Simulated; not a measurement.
Space group Fm-3m (No. 225). a = 5.936 Å, b = 5.936 Å, c = 5.936 Å, α = 90.00°, β = 90.00°, γ = 90.00°
| atom | site | symmetry | x | y | z |
| --- | --- | --- | --- | --- | --- |
| Pb | 4a | m-3m | 0.0000 | 0.0000 | 0.0000 |
| S | 4b | m-3m | 0.5000 | 0.0000 | 0.0000 |

Equation of state of this PbS structure (not necessarily the ground state), with shape and atoms relaxed at each volume where symmetry leaves them free. Theory: DFT PBE+D3(BJ), scalar-relativistic, plane waves, PAW.

Cutoff 420 eV; k points 10×10×10 on the computed 2-atom cell (Γ-centred); Gaussian smearing, width 0.02 eV; no spin polarisation.

| V (Å³/atom) | E − E(largest V) (meV/atom) | P (GPa) | gap on mesh (eV) |
| --- | --- | --- | --- |
| 23.006 | 44.20 | 9.43 | 0.20 |
| 23.790 | 5.55 | 6.45 | 0.03 |
| 24.575 | -20.03 | 4.00 | 0.12 |
| 25.359 | -34.13 | 1.82 | 0.25 |
| 26.143 | -38.34 | -0.05 | 0.36 |
| 26.928 | -34.13 | -1.63 | 0.47 |
| 27.712 | -22.81 | -2.94 | 0.56 |
| 28.758 | 0.00 | -3.72 | 0.67 |

**Question.** Fit a third-order Birch–Murnaghan equation to E(V).

**Answer.** V0 = 26.13 Å³/atom, B0 = 56 GPa, B0' = 4.7.

Spin-orbit coupling is left out, which matters for the bands of heavy elements. An atom lies near a switch of its D3 coefficient C6 between reference coordination numbers, so the dispersion energy changes steeply there and can make or shift the minimum.

Wall time of the runs with 2 atoms in the input, where recorded: PBE+D3(BJ) single point (7 runs), 1.6 to 2.1 s each; PBE+D3(BJ) cell relaxation, 5.7 s. They ran on one thread of Arm Neoverse V2. Launch command: `dft run input.yaml --threads 1 --pin off --max-ram 2560MiB --backend cpu --events-out ev --progress --plain --runs-dir out`. This isn't a like-for-like benchmark. The hosts were shared with other jobs. The program was a development build.
